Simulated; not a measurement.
Space group Pm-3m (No. 221). a = 3.417 Å, b = 3.417 Å, c = 3.417 Å, α = 90.00°, β = 90.00°, γ = 90.00°
| atom | site | symmetry | x | y | z |
| --- | --- | --- | --- | --- | --- |
| Y | 1b | m-3m | 0.5000 | 0.5000 | 0.5000 |
| Rh | 1a | m-3m | 0.0000 | 0.0000 | 0.0000 |

Equation of state of this YRh structure (not necessarily the ground state), with shape and atoms relaxed at each volume where symmetry leaves them free. It has no gap at any of these volumes. Theory: DFT r2SCAN, scalar-relativistic, plane waves, PAW.

Settings: cutoff 500 eV, Γ-centred mesh 12×12×12 on the computed 2-atom cell, Gaussian smearing of 0.10 eV; no spin polarisation.

```
V (Å³/atom) E − E(largest V) (meV/atom) P (GPa)
     18.745                         5.10     8.21
     19.343                       -17.02     3.77
     19.941                       -23.80    -0.02
     20.540                       -17.49    -3.26
     21.138                         0.00    -6.02
```

Q: Fit a third-order Birch–Murnaghan equation to E(V).

A: V0 = 19.94 Å³/atom, B0 = 117 GPa, B0' = 4.2.

Cost: one of the runs behind this, the r2SCAN cell relaxation (2 atoms in its input), took 33 s (wall time) on one thread of Arm Neoverse V2, with a peak memory of 0.43 GiB. The host was shared, and the program was a development build.
